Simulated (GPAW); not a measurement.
An input for GPAW 26.7.0 (HoBi):

File run.py:

```python
from ase.eos import EquationOfState
from ase.io import Trajectory, read
from ase.units import GPa
from gpaw import GPAW, PW

atoms = read('POSCAR')
atoms.set_initial_magnetic_moments([0.0, 4.0])

traj = Trajectory('eos.traj', 'w')
volumes, energies = [], []
for x in [0.94, 0.96, 0.98, 1.0, 1.02, 1.04, 1.06]:
    a = atoms.copy()
    a.set_cell(atoms.cell * x**(1 / 3), scale_atoms=True)
    calc = GPAW(mode=PW(1600),
                xc='LDA',
                kpts={'size': (5, 5, 5), 'gamma': True},
                occupations={'name': 'fermi-dirac', 'width': 0.05},
                setups='hgh',
                nbands=-15,
                convergence={'density': 1e-05, 'energy': 1e-05},
                maxiter=150,
                txt=f'eos-{x:.2f}.txt')
    a.calc = calc
    energies.append(a.get_potential_energy(force_consistent=True))
    volumes.append(a.get_volume())
    p = -a.get_stress()[:3].mean() / GPa
    calc.write(f'eos-{x:.2f}.gpw')
    traj.write(a)
    print(f'{x:.2f} {volumes[-1]:10.4f} A^3 {energies[-1]:14.6f} eV {p:9.3f} GPa', flush=True)

v0, e0, B = EquationOfState(volumes, energies, eos='birchmurnaghan').fit()
print(f'V0 = {v0:.4f} A^3, E0 = {e0:.6f} eV, B0 = {B / GPa:.2f} GPa')
```

POSCAR

```
HoBi
1.0
    0.0000000000      3.1140000000      3.1140000000
    3.1140000000      0.0000000000      3.1140000000
    3.1140000000      3.1140000000      0.0000000000
Bi Ho
1 1
Direct
    0.5000000000      0.5000000000      0.5000000000
    0.0000000000      0.0000000000      0.0000000000
```

Potentials or basis: HGH pseudopotentials, pw.

Command:

```console
$ OMP_NUM_THREADS=1 python run.py
```

Question: How does this run end?

Answer: The run stopped without a result. It printed:

Output:

```text
__  _  _
 | _ |_)|_||  |
 |__||  | ||/\| - 26.7.0

Input parameters:
  mode=PW(ecut=1600.0),
  convergence={'density': 1e-05, 'energy': 1e-05},
  kpts=MonkhorstPack(size=(5, 5, 5), gamma=True),
  maxiter=150,
  nbands=-15,
  occupations=Occupations(name='fermi-dirac', width=0.05),
  setups={'default': 'hgh'},
  xc=XC(name='LDA')
```

On the terminal:

```text
Traceback (most recent call last):
  File "run.py", line 24, in <module>
  File "ase/atoms.py", line 1968, in get_potential_energy
  File "new/ase_interface.py", line 292, in get_potential_energy
  File "new/ase_interface.py", line 215, in calculate_property
  File "new/ase_interface.py", line 153, in iconverge
  File "new/ase_interface.py", line 258, in create_new_calculation
  File "new/calculation.py", line 158, in from_parameters
  File "new/calculation.py", line 135, in __init__
  File "dft.py", line 987, in create_dft_calculation_components
  File "dft.py", line 973, in dft_component_builder
  File "dft.py", line 136, in dft_components_builder
  File "pw/builder.py", line 37, in __init__
  File "pwfd/builder.py", line 20, in __init__
  File "new/builder.py", line 96, in __init__
  File "setup.py", line 1323, in __init__
  File "setup.py", line 50, in create_setup
KeyError: 'Ho'
```

Time and hardware: the LDA equation of state behind this (2 atoms in its input) lasted 0.8 s of wall time on one thread of Arm Neoverse V2. The host was shared with other jobs.
